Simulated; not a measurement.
# Zone-centre phonons of BePd at 25 GPa: input and output

Method: DFT PBEsol, scalar-relativistic, plane waves, PAW.

Launched with:
```bash
dft run input.yaml --threads 1 --pin off --max-ram 3072MiB --backend cpu --events-out ev --progress --plain --runs-dir out
```

Input (bare energies are in eV):
```yaml
crystal:
  lattice:
    - [2.7036591452, 0.0, 0.0]
    - [0.0, 2.7036591452, 0.0]
    - [0.0, 0.0, 2.7036591452]
  atoms:
    - { symbol: Be, position: [0.0, 0.0, 0.0] }
    - { symbol: Pd, position: [0.5, 0.5, 0.5] }
basis:
  ecutwfc: 420
kpoints:
  mp_grid: { grid: [16, 16, 16] }
hamiltonian:
  xc: pbesol
scf:
  occupations: { method: fermi_dirac, width: 0.15 }
output:
  eigenvalues: true
phonons:
  method: dfpt
  eigenvectors: true
```

Results section of the output:
```
--- Phonons (Γ-DFPT): 2 representative perturbations + reference, on 405 of 4096 k-points (Σ response iterations 6) ---
  k mesh reduced under 8 symmetry operations, with k and −k counted as one. Each operation leaves every solved perturbation unchanged. A smaller set is not used because it would not reduce the number of displacements ...
  ASR residual: 2.184e-4 → 0.000e0 eV/Å²; symmetrization residual: 5.729e-7 eV/Å²
  ASR residual per site (eV/Å²): 7.10e-6 2.18e-4
  Γ frequencies (cm⁻¹): 0.00 0.00 0.00 464.70 464.70 464.70
  non-analytic LO–TO correction: not included (Born effective charges unavailable; polar crystals: no LO–TO splitting at Γ)
```

Time: 32 s on 1 thread of Arm Neoverse V1 (shared host), peak memory 0.56 GiB.

In a metal, frequencies and elastic constants depend on the k mesh and the smearing, soft modes and shear constants most. Other phases may be more stable at this pressure.